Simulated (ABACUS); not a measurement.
# Li2Se (Fm-3m) in ABACUS: reference runs

Aim: a first look at Li2Se with PBEsol, on the cell as given and on a disturbed one.

All numbers are computed with ABACUS 3.10.1; they aren't measurements. Logs are shortened: lines on timing, memory, paths and dates and some standing lists are left out, and cuts for length are marked.

### Step 1. Starting point

The structure is cubic, space group Fm-3m (No. 225). The conventional cell has a = 6.005 Å, b = 6.005 Å, c = 6.005 Å, α = 90.00°, β = 90.00°, γ = 90.00°. Se (site symmetry m-3m) is surrounded by 8 Li at 2.60 Å. Li (site symmetry -43m) has 4 Se at 2.60 Å as nearest neighbours.

### Step 2. Single point, PBEsol

Contents of INPUT:

```
INPUT_PARAMETERS
suffix              Li2Se
calculation         scf
basis_type          pw
pseudo_dir          ./
symmetry            1
dft_functional      pbesol
ecutwfc             87
pseudo_rcut         7
nspin               1
nbands              15
ks_solver           dav
smearing_method     fd
smearing_sigma      0.00367493
scf_thr             1e-08
scf_nmax            100
mixing_type         broyden
mixing_beta         0.7
cal_force           1
cal_stress          1
kpar                4
```

Contents of STRU:

```
ATOMIC_SPECIES
Se 78.9710 Se.upf
Li 6.9400 Li.upf

LATTICE_CONSTANT
1.8897261246

LATTICE_VECTORS
0.0000000000 3.0025000000 3.0025000000
3.0025000000 0.0000000000 3.0025000000
3.0025000000 3.0025000000 0.0000000000

ATOMIC_POSITIONS
Direct

Se
0.0
1
0.0000000000 0.0000000000 0.0000000000 1 1 1

Li
0.0
2
0.7500000000 0.7500000000 0.7500000000 1 1 1
0.2500000000 0.2500000000 0.2500000000 1 1 1
```

Contents of KPT:

```
K_POINTS
0
Gamma
8 8 8 0 0 0
```

Potentials or basis: PseudoDojo NC SR 0.4.1 PBEsol standard, plane waves.

On the command line:

```bash
> OMP_NUM_THREADS=1 mpirun -np 4 abacus > log
```

running log:

```text
ABACUS v3.10.1

               Atomic-orbital Based Ab-initio Computation at UStc

 ------------------------------------------------------------------------------------

 READING GENERAL INFORMATION
                           global_out_dir = OUT.Li2Se/
                           global_in_card = INPUT
                               pseudo_dir = ./
                              orbital_dir =
                                    DSIZE = 4
                                    GSIZE = 1

 READING UNITCELL INFORMATION
                                    ntype = 2
                  lattice constant (Bohr) = 1.88973
              lattice constant (Angstrom) = 1

 READING ATOM TYPE 1
                               atom label = Se
                      L=0, number of zeta = 1
                      L=1, number of zeta = 1
                      L=2, number of zeta = 1
             number of atom for this type = 1

 READING ATOM TYPE 2
                               atom label = Li
                      L=0, number of zeta = 1
                      L=1, number of zeta = 1
                      L=2, number of zeta = 1
             number of atom for this type = 2

                        TOTAL ATOM NUMBER = 3
DIRECT COORDINATES
    atom                   x                   y                   z     mag                  vx                  vy                  vz
taud_Se1            0.0000000000        0.0000000000        0.0000000000  0.0000        0.0000000000        0.0000000000        0.0000000000
taud_Li1            0.7500000000        0.7500000000        0.7500000000  0.0000        0.0000000000        0.0000000000        0.0000000000
taud_Li2            0.2500000000        0.2500000000        0.2500000000  0.0000        0.0000000000        0.0000000000        0.0000000000

                          Volume (Bohr^3) = 365.322
                             Volume (A^3) = 54.135

 Lattice vectors: (Cartesian coordinate: in unit of a_0)
                   +0             +3.0025             +3.0025
              +3.0025                  +0             +3.0025
              +3.0025             +3.0025                  +0
 Reciprocal vectors: (Cartesian coordinate: in unit of 2 pi/a_0)
            -0.166528           +0.166528           +0.166528
            +0.166528           -0.166528           +0.166528
            +0.166528           +0.166528           -0.166528
 The esolver type has been set to : ksdft_pw

                PAO radial cut off (Bohr) = 7

 Read in pseudopotential file is Se.upf
                     pseudopotential type = NC
          exchange-correlation functional = PBESOL
                 nonlocal core correction = 1
                        valence electrons = 16
                                     lmax = 2
                           number of zeta = 3
[... 7 lines left out ...]
                PAO radial cut off (Bohr) = 7

 Read in pseudopotential file is Li.upf
                     pseudopotential type = NC
          exchange-correlation functional = PBESOL
                 nonlocal core correction = 0
                        valence electrons = 3
                                     lmax = 1
                           number of zeta = 2
                     number of projectors = 4
                           L of projector = 0
                           L of projector = 0
                           L of projector = 1
                           L of projector = 1
     initial pseudo atomic orbital number = 13

 SETUP THE ELECTRONS NUMBER
            electron number of element Se = 16
      total electron number of element Se = 16
            electron number of element Li = 3
      total electron number of element Li = 6
            AUTOSET number of electrons:  = 22
                           occupied bands = 11
                                   NBANDS = 15
                                   NLOCAL = 27

%%%%%%%%%%%%%%%%%%%%%%%%%%%%%%%%%%%%%%%%%%%%%%%%%%%%%%%%%%%%%%%%%%%%%%%%%%%%%%%%%%%%%%%%%%%%%%%%%%%%%%%%%%
 Warning: the number of valence electrons in pseudopotential > 6 for Se: [Ar] 3d10 4s2 4p4
 Warning: the number of valence electrons in pseudopotential > 1 for Li: [He] 2s1
 Pseudopotentials with additional electrons can yield (more) accurate outcomes, but may be less efficient.
 If you're confident that your chosen pseudopotential is appropriate, you can safely ignore this warning.
%%%%%%%%%%%%%%%%%%%%%%%%%%%%%%%%%%%%%%%%%%%%%%%%%%%%%%%%%%%%%%%%%%%%%%%%%%%%%%%%%%%%%%%%%%%%%%%%%%%%%%%%%%

 SETUP THE PLANE WAVE BASIS
 energy cutoff for charge/potential (unit:Ry) = 348
            fft grid for charge/potential = [ 48, 48, 48 ]
                        fft grid division = [ 1, 1, 1 ]
        big fft grid for charge/potential = [ 48, 48, 48 ]
                                     nbxx = 110592
                                     nrxx = 110592

 SETUP PLANE WAVES FOR CHARGE/POTENTIAL
                    number of plane waves = 39957
                         number of sticks = 1531

 PARALLEL PW FOR CHARGE/POTENTIAL
     PROC   COLUMNS(POT)             PW
        1           1531          39957
 --------------- sum -------------------
        1           1531          39957
                            number of |g| = 381
                                  max |g| = 31.3921
                                  min |g| = 0

[... 59 lines left out ...]
       5  0.50000000  0.50000000  0.50000000  0.0078       4
       6  0.12500000  0.12500000  0.00000000  0.0117       9
[... 21 lines left out ...]
      28 -0.12500000  0.50000000  0.37500000  0.0234     101
      29  0.50000000  0.25000000 -0.25000000  0.0117     166

                               nkstot now = 29
[... K-POINTS DIRECT COORDINATES: 29 rows ...]

           k-point number in this process = 8
       minimum distributed K point number = 7
[... stars of the k points ...]

[... K-POINTS CARTESIAN COORDINATES: 8 rows ...]

[... K-POINTS DIRECT COORDINATES: 8 rows ...]

 SETUP PLANE WAVES FOR WAVE FUNCTIONS
     energy cutoff for wavefunc (unit:Ry) = 87
              fft grid for wave functions = [ 48, 48, 48 ]
                    number of plane waves = 5817
                         number of sticks = 433

 PARALLEL PW FOR WAVE FUNCTIONS
     PROC   COLUMNS(POT)             PW
        1            433           5817
 --------------- sum -------------------
        1            433           5817

 SETUP NONLOCAL PSEUDOPOTENTIALS IN PLANE WAVE BASIS
 Se non-local projectors:
 projector 1 L=0
 projector 2 L=0
 projector 3 L=1
 projector 4 L=1
 projector 5 L=2
 projector 6 L=2
 Li non-local projectors:
 projector 1 L=0
 projector 2 L=0
 projector 3 L=1
 projector 4 L=1
      TOTAL NUMBER OF NONLOCAL PROJECTORS = 34

 Init Non-Local PseudoPotential table :
 Init Non-Local-Pseudopotential done.

                                     npwx = 5029

 Make real space PAO into reciprocal space.
       max mesh points in Pseudopotential = 701
     dq(describe PAO in reciprocal space) = 0.01
                                    max q = 1124

 number of pseudo atomic orbitals for Se is 3
WARNING: norm of atomic wavefunction # 2 of atomic type Se is 0.999994, renormalized
WARNING: norm of atomic wavefunction # 3 of atomic type Se is 0.999458, renormalized

 number of pseudo atomic orbitals for Li is 2
WARNING: norm of atomic wavefunction # 2 of atomic type Li is 0.9722, renormalized

 -------------------------------------------
 SELF-CONSISTENT
 -------------------------------------------
                                 init_chg = atomic

 PW ALGORITHM --------------- ION=   1  ELEC=   1--------------------------------
 Notice: Threshold on eigenvalues was too large.
 hsover_error=0.22 > DRHO=0.057356
 Origin diag ethr = 0.01
 New diag ethr = 0.000260709

 Density error is 0.0579733225329
                          Error Threshold = 0.000260709075083
----------------------------------------------------------
     Energy           Rydberg                 eV
----------------------------------------------------------
 E_KohnSham     -271.1036221010      -3688.5540090123
 E_Harris       -269.0724068494      -3660.9179077258
 E_Fermi        0.3352315410         4.5610591073
----------------------------------------------------------
[... 75 lines left out ...]
 Density error is 1.74150519492e-10
                          Error Threshold = 5.65290214593e-11
----------------------------------------------------------
     Energy           Rydberg                 eV
----------------------------------------------------------
 E_KohnSham     -271.1130705495      -3688.6825617487
 E_KS(sigma->0) -271.1130705495      -3688.6825617487
 E_Harris       -271.1130061562      -3688.6816856341
 E_band         -43.0915059758       -586.2900166719
 E_one_elec     -180.4266972979      -2454.8311545727
 E_Hartree      89.9148839687        1223.3547569833
 E_xc           -54.5998799650       -742.8694776407
 E_Ewald        -126.0013772552      -1714.3366865187
 E_entropy(-TS) -0.0000000000        -0.0000000000
 E_descf        0.0000000000         0.0000000000
 E_exx          0.0000000000         0.0000000000
 E_Fermi        0.3725837436         5.0692618948
----------------------------------------------------------

 charge density convergence is achieved
 final etot is -3688.6825617 eV
 EFERMI = 5.0692618948 eV

 STATE ENERGY(eV) AND OCCUPATIONS    NSPIN == 1
 1/8 kpoint (Cartesian) = 0.0000 0.0000 0.0000 (5029 pws)
       1       -42.1768     0.00390625
       2       -42.1768     0.00390625
       3       -42.1768     0.00390625
       4       -42.1709     0.00390625
       5       -42.1709     0.00390625
       6       -40.5253     0.00390625
       7       -40.4999     0.00390625
       8       -7.89769     0.00390625
       9        3.51704     0.00390625
      10        3.51704     0.00390625
      11        3.51704     0.00390625
      12        6.75196    9.46323e-18
      13        9.09856    3.92410e-38
      14        9.09856    3.92410e-38
      15        9.09856    3.92410e-38
[... 71 lines left out ...]
       2       -42.1768      0.0234375
       3       -42.1768      0.0234375
       4       -42.1709      0.0234375
       5       -42.1709      0.0234375
       6       -40.5239      0.0234375
       7       -40.5009      0.0234375
       8       -7.83353      0.0234375
       9        2.94374      0.0234375
      10        3.23449      0.0234375
      11        3.23449      0.0234375
      12        7.42022    8.90660e-23
      13        9.17816    4.79171e-38
      14        9.60894    8.68418e-42
      15        9.60894    8.68418e-42

[... levels at 2 further k points ...]

------------------------------------------------------------------------------------------
 TOTAL-FORCE (eV/Angstrom)
------------------------------------------------------------------------------------------
                       Se1         0.0000000000         0.0000000000         0.0000000000
                       Li1         0.0000000000         0.0000000000         0.0000000000
                       Li2         0.0000000000         0.0000000000         0.0000000000
------------------------------------------------------------------------------------------

----------------------------------------------------------------
 TOTAL-STRESS (KBAR)
----------------------------------------------------------------
       -10.0912261827        -0.0000000000        -0.0000000000
        -0.0000000000       -10.0912261827         0.0000000000
        -0.0000000000         0.0000000000       -10.0912261827
----------------------------------------------------------------
 TOTAL-PRESSURE: -10.091226 KBAR

 --------------------------------------------
 !FINAL_ETOT_IS -3688.6825617487061209 eV
 --------------------------------------------
```

Run time: 15 s. Hardware: 4 MPI ranks of Intel Xeon Platinum 8375C at 2.90GHz (Ice Lake), shared host; peak memory 0.44 GiB.

What came out:

```yaml
Free_energy: -3688.6826 eV
Pressure: -1.0 GPa
Band_gap_on_the_k_mesh: 2.84 eV, indirect (least direct gap 3.23 eV)
```

A k mesh can miss the band edges. A hybrid or GW would open this gap; PBEsol tends to underestimate it.

### Step 3. Single point, PBEsol (atoms moved at random, drawn with an rms of 0.05 Å)

Changes to INPUT since step 2:

```diff
@@ -20,2 +20,4 @@
 cal_stress          1
-kpar                4
+out_chg             1
+out_pot             2
+out_elf             1
```

Contents of STRU:

```
ATOMIC_SPECIES
Se 78.9710 Se.upf
Li 6.9400 Li.upf

LATTICE_CONSTANT
1.8897261246

LATTICE_VECTORS
0.0000000000 3.0025000000 3.0025000000
3.0025000000 0.0000000000 3.0025000000
3.0025000000 3.0025000000 0.0000000000

ATOMIC_POSITIONS
Direct

Se
0.0
1
-0.0024310000 -0.0091970000 0.0037410000 1 1 1

Li
0.0
2
0.7522210000 0.7546680000 0.7480550000 1 1 1
0.2524520000 0.2424120000 0.2613360000 1 1 1
```

KPT is that of step 2.

Potentials or basis: PseudoDojo NC SR 0.4.1 PBEsol standard, plane waves.

On the command line:

```bash
> OMP_NUM_THREADS=1 mpirun -np 4 abacus > log
```

running log:

```text
ABACUS v3.10.1

               Atomic-orbital Based Ab-initio Computation at UStc

 ------------------------------------------------------------------------------------

 READING GENERAL INFORMATION
                           global_out_dir = OUT.Li2Se/
                           global_in_card = INPUT
                               pseudo_dir = ./
                              orbital_dir =
                                    DSIZE = 4
                                    GSIZE = 1

 READING UNITCELL INFORMATION
                                    ntype = 2
                  lattice constant (Bohr) = 1.88973
              lattice constant (Angstrom) = 1

 READING ATOM TYPE 1
                               atom label = Se
                      L=0, number of zeta = 1
                      L=1, number of zeta = 1
                      L=2, number of zeta = 1
             number of atom for this type = 1

 READING ATOM TYPE 2
                               atom label = Li
                      L=0, number of zeta = 1
                      L=1, number of zeta = 1
                      L=2, number of zeta = 1
             number of atom for this type = 2

                        TOTAL ATOM NUMBER = 3
DIRECT COORDINATES
    atom                   x                   y                   z     mag                  vx                  vy                  vz
taud_Se1            0.9975690000        0.9908030000        0.0037410000  0.0000        0.0000000000        0.0000000000        0.0000000000
taud_Li1            0.7522210000        0.7546680000        0.7480550000  0.0000        0.0000000000        0.0000000000        0.0000000000
taud_Li2            0.2524520000        0.2424120000        0.2613360000  0.0000        0.0000000000        0.0000000000        0.0000000000

                          Volume (Bohr^3) = 365.322
                             Volume (A^3) = 54.135

 Lattice vectors: (Cartesian coordinate: in unit of a_0)
                   +0             +3.0025             +3.0025
              +3.0025                  +0             +3.0025
              +3.0025             +3.0025                  +0
 Reciprocal vectors: (Cartesian coordinate: in unit of 2 pi/a_0)
            -0.166528           +0.166528           +0.166528
            +0.166528           -0.166528           +0.166528
            +0.166528           +0.166528           -0.166528
 The esolver type has been set to : ksdft_pw

[... 301 lines left out ...]
 Density error is 7.37369106458e-09
                          Error Threshold = 1.77965938501e-10
----------------------------------------------------------
     Energy           Rydberg                 eV
----------------------------------------------------------
 E_KohnSham     -271.1126412542      -3688.6767208874
 E_KS(sigma->0) -271.1126412542      -3688.6767208874
 E_Harris       -271.1126682537      -3688.6770882335
 E_band         -43.0914852052       -586.2897340730
 E_one_elec     -180.4514680881      -2455.1681784634
 E_Hartree      89.9274825858        1223.5261699621
 E_xc           -54.6003605488       -742.8760163183
 E_Ewald        -125.9882952031      -1714.1586960677
 E_entropy(-TS) -0.0000000000        -0.0000000000
 E_descf        0.0000000000         0.0000000000
 E_exx          0.0000000000         0.0000000000
 E_Fermi        0.3750566363         5.1029073268
----------------------------------------------------------

 charge density convergence is achieved
 final etot is -3688.6767209 eV
 EFERMI = 5.1029073268 eV
The vacuum level is 6.4763754058 eV

 STATE ENERGY(eV) AND OCCUPATIONS    NSPIN == 1
 1/260 kpoint (Cartesian) = 0.0000 0.0000 0.0000 (1266 pws)
       1       -42.1777     0.00390625
       2       -42.1765     0.00390625
       3       -42.1750     0.00390625
       4       -42.1703     0.00390625
       5       -42.1701     0.00390625
       6       -40.5256     0.00390625
       7       -40.5000     0.00390625
       8       -7.89812     0.00390625
       9        3.47163     0.00390625
      10        3.51649     0.00390625
      11        3.55482     0.00390625
      12        6.75050    1.90955e-17
      13        9.08960    9.20000e-38
      14        9.10389    6.91293e-38
      15        9.11813    5.19945e-38
[... 71 lines left out ...]
       2       -42.1764     0.00781250
       3       -42.1751     0.00781250
       4       -42.1703     0.00781250
       5       -42.1701     0.00781250
       6       -40.5245     0.00781250
       7       -40.5008     0.00781250
       8       -7.84946     0.00781250
       9        2.87590     0.00781250
      10        3.38298     0.00781250
      11        3.42777     0.00781250
      12        7.26596    1.27267e-21
      13        9.29553    2.99340e-39
      14        9.31395    2.07085e-39
      15        9.48767    6.41520e-41

[... levels at 254 further k points ...]

------------------------------------------------------------------------------------------
 TOTAL-FORCE (eV/Angstrom)
------------------------------------------------------------------------------------------
                       Se1         0.0788150869         0.0594779241         0.1138558973
                       Li1        -0.0364933628         0.0243999569        -0.1121928803
                       Li2        -0.0423217241        -0.0838778809        -0.0016630170
------------------------------------------------------------------------------------------

----------------------------------------------------------------
 TOTAL-STRESS (KBAR)
----------------------------------------------------------------
        -9.8010655675         1.3219575095        -0.9709355601
         1.3219575095        -9.6488054633         0.0859158676
        -0.9709355601         0.0859158676        -9.8121983377
----------------------------------------------------------------
 TOTAL-PRESSURE: -9.754023 KBAR

 --------------------------------------------
 !FINAL_ETOT_IS -3688.6767208873880008 eV
 --------------------------------------------
```

Wall time 1.9 min (4 MPI ranks of Intel Xeon Platinum 8375C at 2.90GHz (Ice Lake), shared host); peak memory 0.64 GiB.

What came out:

- Free energy: -3688.6767 eV
- Pressure: -1.0 GPa
- Largest force: 0.151 eV/Å
- Band gap on the k mesh: 2.80 eV, indirect (least direct gap 3.20 eV)

Forces on the atoms (eV/Å):
```
Se   0.079  0.059  0.114
Li  -0.036  0.024 -0.112
Li  -0.042 -0.084 -0.002
```

Stress tensor (GPa, compression positive):
```
-0.98  0.13 -0.10
 0.13 -0.96  0.01
-0.10  0.01 -0.98
```

A k mesh can miss the band edges.
